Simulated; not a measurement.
## Field gradients at the nuclei in LiZnAsH₂O₅

The cell is a structure deposited in the COD whose atoms were relaxed with PBE, the cell held.

Space group Pna2_1 (No. 33); a = 10.8631, b = 8.3012, c = 5.1605 Å.

```csv
site,Wyckoff,site symmetry,x,y,z
Li,4a,1,0.3214,0.1705,0.7583
Zn,4a,1,0.3777,0.3676,0.2582
H9,4a,1,0.5421,0.1652,0.8337
H13,4a,1,0.5233,0.0358,0.6091
As,4a,1,0.1709,0.0783,0.2522
O21,4a,1,0.0450,0.1848,0.1581
O25,4a,1,0.2962,0.1728,0.1261
O29,4a,1,0.1868,0.0625,0.5814
O33,4a,1,0.1652,0.8876,0.1248
O37,4a,1,0.4872,0.0815,0.7671
```

One atom of each set is listed.

Level of theory: DFT, PBE, plane waves and PAW, scalar-relativistic, 420 eV cutoff, Γ-centred 2×3×4 k-points, Fermi–Dirac smearing 0.02 eV.

C_Q = eQV_zz/h, which is 24.18 MHz for Q = 1 b and V_zz = 10²¹ V/m²; η = (V_xx − V_yy)/V_zz.

⁶Li: I = 1, Q = -0.8080 mb; ⁶⁷Zn: I = 5/2, Q = 122.0 mb; 2H: I = 1, Q = 2.858 mb; 75As: I = 3/2, Q = 311.0 mb; 17O: I = 5/2, Q = -25.58 mb. Q values from Pyykkö, Mol. Phys. 116, 1328 (2018).

```json
{"site": "Li", "atoms": "4", "first shell": "4 O at 1.92–1.95 Å", "V_xx, V_yy, V_zz (10²¹ V/m²)": "0.032, 0.041, -0.073", "η": "0.13", "C_Q (MHz)": "0.001"}
{"site": "Zn", "atoms": "4", "first shell": "4 O at 1.94–1.99 Å", "V_xx, V_yy, V_zz (10²¹ V/m²)": "0.72, 1.57, -2.29", "η": "0.37", "C_Q (MHz)": "-6.75"}
{"site": "H9", "atoms": "4", "first shell": "1 O at 0.98 Å; also 1 O at 2.09 Å", "V_xx, V_yy, V_zz (10²¹ V/m²)": "-1.73, -2.10, 3.83", "η": "0.10", "C_Q (MHz)": "0.264"}
{"site": "H13", "atoms": "4", "first shell": "1 O at 0.98 Å; also 1 O at 2.02 Å", "V_xx, V_yy, V_zz (10²¹ V/m²)": "-1.61, -2.05, 3.66", "η": "0.12", "C_Q (MHz)": "0.253"}
{"site": "As", "atoms": "4", "first shell": "4 O at 1.70–1.72 Å", "V_xx, V_yy, V_zz (10²¹ V/m²)": "0.35, 1.80, -2.15", "η": "0.68", "C_Q (MHz)": "-16.1"}
{"site": "O21", "atoms": "4", "first shell": "1 As at 1.70 Å, 1 Zn at 1.94 Å; also 1 H at 2.09 Å", "V_xx, V_yy, V_zz (10²¹ V/m²)": "-3.39, -9.40, 12.79", "η": "0.47", "C_Q (MHz)": "-7.91"}
{"site": "O25", "atoms": "4", "first shell": "1 As at 1.70 Å, 1 Li at 1.92 Å, 1 Zn at 1.97 Å", "V_xx, V_yy, V_zz (10²¹ V/m²)": "-3.81, -9.26, 13.07", "η": "0.42", "C_Q (MHz)": "-8.08"}
{"site": "O29", "atoms": "4", "first shell": "1 As at 1.71 Å, 1 Li at 1.94 Å, 1 Zn at 1.99 Å", "V_xx, V_yy, V_zz (10²¹ V/m²)": "-3.56, -9.40, 12.95", "η": "0.45", "C_Q (MHz)": "-8.01"}
{"site": "O33", "atoms": "4", "first shell": "1 As at 1.72 Å, 1 Li at 1.93 Å, 1 Zn at 1.96 Å", "V_xx, V_yy, V_zz (10²¹ V/m²)": "-2.90, -9.45, 12.35", "η": "0.53", "C_Q (MHz)": "-7.64"}
{"site": "O37", "atoms": "4", "first shell": "2 H at 0.98 Å, 1 Li at 1.95 Å; also 1 H at 2.02 Å", "V_xx, V_yy, V_zz (10²¹ V/m²)": "1.10, 12.92, -14.02", "η": "0.84", "C_Q (MHz)": "8.67"}
```

At O25, O29 and O33 V_zz points along its shortest bond, to As (within 9°) in each case. At H9 and H13 V_zz points along its bond to O (within 1°) in each case. At O21 V_zz points along the shorter of its two bonds, to As (within 6°).

With these PAW files V_zz is typically within 2 to 3 % of all-electron values, but misses above 10 % occur on Li. The lattice is static: at room temperature water may turn and average the couplings of its hydrogen.

Time and hardware: the run behind this (40 atoms in its input) needed 5.1 min on 4 threads of Arm Neoverse V1, with a peak memory of 2.3 GiB. The command was `dft run input.yaml --threads 4 --pin off --max-ram 8192MiB --backend cpu --events-out ev --progress --plain --runs-dir out`. The host was shared with other jobs. The program was a development build.
